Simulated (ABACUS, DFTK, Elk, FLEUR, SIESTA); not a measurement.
**Fitting the PBEsol energy curve of ZrC**

```
Zr C
1.0
     0.00000    2.36500    2.36500
     2.36500    0.00000    2.36500
     2.36500    2.36500    0.00000
Zr C
1 1
Cartesian
  2.3650 2.3650 2.3650
  0.0000 0.0000 0.0000
```

The cell was scaled at fixed shape and fractions and run with SIESTA, files PseudoDojo sr-pbesol-0.4.1-standard, DZP (energy shift 0.003 Ry; two zetas on semicore shells); PBEsol, k mesh 10 × 10 × 10 on the cell of 2 atoms, fermi-dirac occupations of 0.05 eV, no spin polarisation, no spin-orbit coupling. Energies are those that the program minimises, any entropy of the smearing included. For a metal such a mesh isn't converged to the digits shown.

```csv
V (Å³/atom),energy over the lowest row (meV/atom)
12.4343,9.87
12.6989,0.56
12.9634,0.00
13.2280,?
13.4925,21.01
13.7571,41.23
14.0217,67.06
```

Task: Fit the third-order Birch-Murnaghan form, give V0, B0 and B′, and predict the energy left open.

Result: With y = (V0/V)^(2/3), E = E0 + (9 V0 B0/16) [(y - 1)³ B′ + (y - 1)² (6 - 4y)]. Least squares through the rows shown give V0 = 12.8512 Å³/atom, E0 = -0.76 meV, B0 = 237.4 GPa (1 eV/Å³ = 160.218 GPa) and B′ = 4.25, with a largest miss of 0.05 meV. At V = 13.2280 the form with these constants gives 7.02 meV; the run gave 7.08 meV an atom. Other set-ups at this level, from all their volumes (Å³/atom, GPa): ABACUS, PseudoDojo NC SR 0.4.1 PBEsol standard, plane waves: V0 12.738, B0 235.6; DFTK, PseudoDojo SR PBEsol 0.4.1 standard (PBEsol): V0 12.738, B0 235.6; Elk, all-electron APW+lo, large basis: V0 12.726, B0 235.9; FLEUR, all-electron, FLAPW: V0 12.726, B0 236.1. Measured volume: 12.96 Å³/atom (a printed reference work), so the fit lies -0.8 % from it. The runs are for a static lattice.

Wall times with 2 atoms in the input: PBEsol equation of state in SIESTA, 11 min on one thread, on Intel Xeon Platinum 8375C (Ice Lake) or Intel Xeon Platinum 8488C (Sapphire Rapids). The hosts were shared with other jobs.
